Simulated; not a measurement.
# YB2: levels along high-symmetry lines

```
Y B
1.0
     3.30420    0.00000    0.00000
    -1.65210    2.86152    0.00000
     0.00000    0.00000    3.84650
Y B
1 2
Cartesian
  0.0000 0.0000 0.0000
  0.0000 1.9077 1.9232
  1.6521 0.9538 1.9232
```

Atoms are numbered in the order listed.

The cell is COD entry 1510853, as deposited and not checked against the literature; nothing was relaxed.

Spin polarisation is left out, and whether a magnetic state lies lower isn't shown here.

Computed with an electronic-structure code, DFT, PBE, all-electron LAPW, scalar-relativistic.

Numerical set-up: a Γ-centred 11×11×9 k mesh, Fermi–Dirac smearing of 0.03 eV, basis error target 1 meV/atom, no spin polarisation.

Points in fractions of the reciprocal vectors of this cell: Γ (0, 0, 0), M (0.5, 0, 0), K (0.333, 0.333, 0), A (0, 0, 0.5), L (0.5, 0, 0.5), H (0.333, 0.333, 0.5). The path joins them by straight lines in the order Γ–M–K–Γ–A–L–H–A–L; legs that retrace an earlier one aren't tabulated. Energies are in eV from the Fermi level.

Metal or insulator at this level of theory?

No gap opens: metallic or semimetallic.

Tabulate bands 16 to 22, counted from the lowest band of the run, along the path.


```json
{"k (1/Å)": "0.00", "point": "Γ", "band 16": "-10.67", "band 17": "-1.23", "band 18": "-0.73", "band 19": "-0.73", "band 20": "-0.61", "band 21": "5.17", "band 22": "5.39"}
{"k (1/Å)": "0.16", "point": "", "band 16": "-10.58", "band 17": "-1.29", "band 18": "-1.07", "band 19": "-0.76", "band 20": "-0.50", "band 21": "4.69", "band 22": "5.08"}
{"k (1/Å)": "0.31", "point": "", "band 16": "-10.30", "band 17": "-1.89", "band 18": "-1.46", "band 19": "-0.86", "band 20": "-0.20", "band 21": "3.90", "band 22": "4.92"}
{"k (1/Å)": "0.47", "point": "", "band 16": "-9.86", "band 17": "-2.90", "band 18": "-1.67", "band 19": "-1.01", "band 20": "0.08", "band 21": "3.46", "band 22": "5.01"}
{"k (1/Å)": "0.63", "point": "", "band 16": "-9.28", "band 17": "-3.95", "band 18": "-1.88", "band 19": "-1.21", "band 20": "0.06", "band 21": "3.73", "band 22": "4.19"}
{"k (1/Å)": "0.78", "point": "", "band 16": "-8.59", "band 17": "-4.99", "band 18": "-2.04", "band 19": "-1.39", "band 20": "-0.21", "band 21": "3.51", "band 22": "4.66"}
{"k (1/Å)": "0.94", "point": "", "band 16": "-7.80", "band 17": "-5.99", "band 18": "-2.15", "band 19": "-1.51", "band 20": "-0.45", "band 21": "3.08", "band 22": "4.56"}
{"k (1/Å)": "1.10", "point": "M", "band 16": "-6.94", "band 17": "-6.92", "band 18": "-2.18", "band 19": "-1.55", "band 20": "-0.55", "band 21": "2.93", "band 22": "4.51"}
{"k (1/Å)": "1.19", "point": "", "band 16": "-6.91", "band 17": "-6.90", "band 18": "-2.15", "band 19": "-1.83", "band 20": "-0.28", "band 21": "2.58", "band 22": "4.90"}
{"k (1/Å)": "1.28", "point": "", "band 16": "-6.86", "band 17": "-6.81", "band 18": "-2.37", "band 19": "-2.07", "band 20": "0.22", "band 21": "1.95", "band 22": "5.67"}
{"k (1/Å)": "1.37", "point": "", "band 16": "-6.78", "band 17": "-6.66", "band 18": "-2.96", "band 19": "-1.93", "band 20": "0.80", "band 21": "1.29", "band 22": "5.08"}
{"k (1/Å)": "1.46", "point": "", "band 16": "-6.67", "band 17": "-6.46", "band 18": "-3.56", "band 19": "-1.73", "band 20": "0.67", "band 21": "1.42", "band 22": "4.50"}
{"k (1/Å)": "1.55", "point": "", "band 16": "-6.52", "band 17": "-6.25", "band 18": "-4.14", "band 19": "-1.48", "band 20": "0.11", "band 21": "2.07", "band 22": "3.99"}
{"k (1/Å)": "1.64", "point": "", "band 16": "-6.35", "band 17": "-6.08", "band 18": "-4.62", "band 19": "-1.17", "band 20": "-0.38", "band 21": "2.71", "band 22": "3.56"}
{"k (1/Å)": "1.73", "point": "K", "band 16": "-6.14", "band 17": "-6.14", "band 18": "-4.82", "band 19": "-0.81", "band 20": "-0.81", "band 21": "3.20", "band 22": "3.20"}
{"k (1/Å)": "1.91", "point": "", "band 16": "-6.97", "band 17": "-5.61", "band 18": "-4.32", "band 19": "-1.44", "band 20": "0.07", "band 21": "2.71", "band 22": "3.02"}
{"k (1/Å)": "2.09", "point": "", "band 16": "-7.96", "band 17": "-4.95", "band 18": "-3.46", "band 19": "-1.78", "band 20": "1.14", "band 21": "2.18", "band 22": "2.55"}
{"k (1/Å)": "2.28", "point": "", "band 16": "-8.85", "band 17": "-4.13", "band 18": "-2.51", "band 19": "-1.86", "band 20": "1.32", "band 21": "2.38", "band 22": "2.70"}
{"k (1/Å)": "2.46", "point": "", "band 16": "-9.60", "band 17": "-3.17", "band 18": "-1.74", "band 19": "-1.64", "band 20": "0.58", "band 21": "3.14", "band 22": "3.71"}
{"k (1/Å)": "2.64", "point": "", "band 16": "-10.18", "band 17": "-2.13", "band 18": "-1.52", "band 19": "-1.04", "band 20": "-0.03", "band 21": "3.81", "band 22": "4.74"}
{"k (1/Å)": "2.82", "point": "", "band 16": "-10.55", "band 17": "-1.31", "band 18": "-1.17", "band 19": "-0.78", "band 20": "-0.46", "band 21": "4.62", "band 22": "4.95"}
{"k (1/Å)": "3.00", "point": "Γ", "band 16": "-10.67", "band 17": "-1.23", "band 18": "-0.73", "band 19": "-0.73", "band 20": "-0.61", "band 21": "5.17", "band 22": "5.39"}
{"k (1/Å)": "3.12", "point": "", "band 16": "-10.61", "band 17": "-1.73", "band 18": "-0.70", "band 19": "-0.70", "band 20": "-0.13", "band 21": "5.07", "band 22": "5.07"}
{"k (1/Å)": "3.23", "point": "", "band 16": "-10.42", "band 17": "-2.44", "band 18": "-0.59", "band 19": "-0.59", "band 20": "0.57", "band 21": "4.36", "band 22": "4.36"}
{"k (1/Å)": "3.35", "point": "", "band 16": "-10.13", "band 17": "-3.16", "band 18": "-0.42", "band 19": "-0.42", "band 20": "1.27", "band 21": "3.76", "band 22": "3.76"}
{"k (1/Å)": "3.47", "point": "", "band 16": "-9.77", "band 17": "-3.84", "band 18": "-0.21", "band 19": "-0.21", "band 20": "1.95", "band 21": "3.28", "band 22": "3.28"}
{"k (1/Å)": "3.58", "point": "", "band 16": "-9.41", "band 17": "-4.44", "band 18": "0.03", "band 19": "0.03", "band 20": "2.57", "band 21": "2.93", "band 22": "2.93"}
{"k (1/Å)": "3.70", "point": "", "band 16": "-9.12", "band 17": "-4.86", "band 18": "0.23", "band 19": "0.23", "band 20": "2.73", "band 21": "2.73", "band 22": "3.03"}
{"k (1/Å)": "3.82", "point": "A", "band 16": "-9.00", "band 17": "-5.02", "band 18": "0.31", "band 19": "0.31", "band 20": "2.66", "band 21": "2.66", "band 22": "2.93"}
{"k (1/Å)": "3.97", "point": "", "band 16": "-8.98", "band 17": "-4.87", "band 18": "-0.26", "band 19": "-0.05", "band 20": "2.45", "band 21": "2.99", "band 22": "3.08"}
{"k (1/Å)": "4.13", "point": "", "band 16": "-8.90", "band 17": "-4.47", "band 18": "-1.37", "band 19": "-0.72", "band 20": "1.55", "band 21": "3.46", "band 22": "3.49"}
{"k (1/Å)": "4.29", "point": "", "band 16": "-8.77", "band 17": "-3.88", "band 18": "-2.54", "band 19": "-1.37", "band 20": "0.70", "band 21": "3.80", "band 22": "4.01"}
{"k (1/Å)": "4.44", "point": "", "band 16": "-8.59", "band 17": "-3.63", "band 18": "-3.19", "band 19": "-1.90", "band 20": "0.04", "band 21": "4.07", "band 22": "4.54"}
{"k (1/Å)": "4.60", "point": "", "band 16": "-8.36", "band 17": "-4.54", "band 18": "-2.59", "band 19": "-2.30", "band 20": "-0.37", "band 21": "4.34", "band 22": "5.03"}
{"k (1/Å)": "4.76", "point": "", "band 16": "-8.14", "band 17": "-5.19", "band 18": "-2.53", "band 19": "-2.22", "band 20": "-0.50", "band 21": "4.57", "band 22": "5.30"}
{"k (1/Å)": "4.91", "point": "L", "band 16": "-8.04", "band 17": "-5.44", "band 18": "-2.61", "band 19": "-2.13", "band 20": "-0.49", "band 21": "4.68", "band 22": "5.36"}
{"k (1/Å)": "5.00", "point": "", "band 16": "-8.02", "band 17": "-5.47", "band 18": "-2.66", "band 19": "-2.08", "band 20": "-0.51", "band 21": "4.81", "band 22": "5.39"}
{"k (1/Å)": "5.10", "point": "", "band 16": "-7.95", "band 17": "-5.58", "band 18": "-2.78", "band 19": "-1.93", "band 20": "-0.54", "band 21": "5.18", "band 22": "5.45"}
{"k (1/Å)": "5.19", "point": "", "band 16": "-7.83", "band 17": "-5.75", "band 18": "-2.93", "band 19": "-1.71", "band 20": "-0.59", "band 21": "5.55", "band 22": "5.74"}
{"k (1/Å)": "5.28", "point": "", "band 16": "-7.67", "band 17": "-5.98", "band 18": "-3.08", "band 19": "-1.44", "band 20": "-0.66", "band 21": "5.68", "band 22": "6.38"}
{"k (1/Å)": "5.37", "point": "", "band 16": "-7.46", "band 17": "-6.27", "band 18": "-3.19", "band 19": "-1.17", "band 20": "-0.73", "band 21": "5.83", "band 22": "6.92"}
{"k (1/Å)": "5.46", "point": "", "band 16": "-7.21", "band 17": "-6.58", "band 18": "-3.25", "band 19": "-0.96", "band 20": "-0.80", "band 21": "5.95", "band 22": "7.22"}
{"k (1/Å)": "5.55", "point": "H", "band 16": "-6.91", "band 17": "-6.91", "band 18": "-3.28", "band 19": "-0.85", "band 20": "-0.85", "band 21": "6.00", "band 22": "7.36"}
{"k (1/Å)": "5.73", "point": "", "band 16": "-7.52", "band 17": "-6.17", "band 18": "-3.19", "band 19": "-1.06", "band 20": "-0.86", "band 21": "5.78", "band 22": "6.95"}
{"k (1/Å)": "5.91", "point": "", "band 16": "-8.03", "band 17": "-5.27", "band 18": "-2.93", "band 19": "-1.74", "band 20": "-0.70", "band 21": "5.20", "band 22": "6.23"}
{"k (1/Å)": "6.09", "point": "", "band 16": "-8.41", "band 17": "-4.20", "band 18": "-2.63", "band 19": "-2.48", "band 20": "-0.29", "band 21": "4.53", "band 22": "5.47"}
{"k (1/Å)": "6.27", "point": "", "band 16": "-8.68", "band 17": "-3.53", "band 18": "-2.99", "band 19": "-1.84", "band 20": "0.37", "band 21": "3.94", "band 22": "4.75"}
{"k (1/Å)": "6.45", "point": "", "band 16": "-8.87", "band 17": "-4.30", "band 18": "-1.68", "band 19": "-1.02", "band 20": "1.28", "band 21": "3.48", "band 22": "3.89"}
{"k (1/Å)": "6.63", "point": "", "band 16": "-8.97", "band 17": "-4.83", "band 18": "-0.40", "band 19": "-0.17", "band 20": "2.32", "band 21": "3.11", "band 22": "3.14"}
{"k (1/Å)": "6.82", "point": "A", "band 16": "-9.00", "band 17": "-5.02", "band 18": "0.31", "band 19": "0.31", "band 20": "2.66", "band 21": "2.66", "band 22": "2.93"}
```

The run behind this (3 atoms in its input) took 25 s of wall time on one thread of Arm Neoverse V1, with a peak memory of 0.36 GiB. The command was `dft run input.yaml --threads 1 --pin off --max-ram 4096MiB --backend cpu --events-out ev --progress --plain --runs-dir out`. The host was shared, and the program was a development build.
